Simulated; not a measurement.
**Compressing SrRh2: a fit and a missing row**

SrRh2, Fd-3m, a = 7.752 Å. The structure is a COD entry; whether it is the stable form wasn't checked. The program: PBE, PAW, 420 eV, Γ-centred 8×8×8 mesh on 6 atoms, Gaussian smearing 0.10 eV; no spin polarisation. Symmetry fixes shape and atoms, so the cell is only scaled; pressure is positive in compression.

```tsv
V (Å³/atom)	P (GPa)
17.079	?
17.661	12.68
18.243	7.70
18.825	3.52
19.408	0.00
19.990	-2.96
20.572	-5.45
21.348	-8.16
```

Problem. Take V0 = 19.408 Å³/atom, fit the third-order Birch–Murnaghan form to the other rows, and predict the missing pressure.

Solution. With the Eulerian strain f = ½[(V0/V)^(2/3) − 1] and y = P/[3f(1 + 2f)^(5/2)], the form is the line y = B0 + 1.5 B0 (B0′ − 4) f. Rows (f, y): 0.03245, 111.3; 0.02107, 109.9; 0.01027, 108.6; -0.00975, 106.3; -0.01904, 105.1; -0.03077, 103.6. Means f = 0.0007050, y = 107.47; Σ(Δf)² = 0.003004, ΣΔfΔy = 0.3627; the slope is their ratio. y = 107.4 + 120.8 f GPa, so B0 = 107.4 GPa and B0′ = 4 + 2 × (120.8)/(3 × 107.4) = 4.75. At V = 17.079, f = 0.04448, y = 112.77 and P = 18.62 GPa. The run gave 18.59 GPa, so the fit is 0.03 GPa too high, a small miss on the scale of the series.

Cost: 8 runs of about 2.1 core-minutes in all, on Arm Neoverse V1 (shared hosts).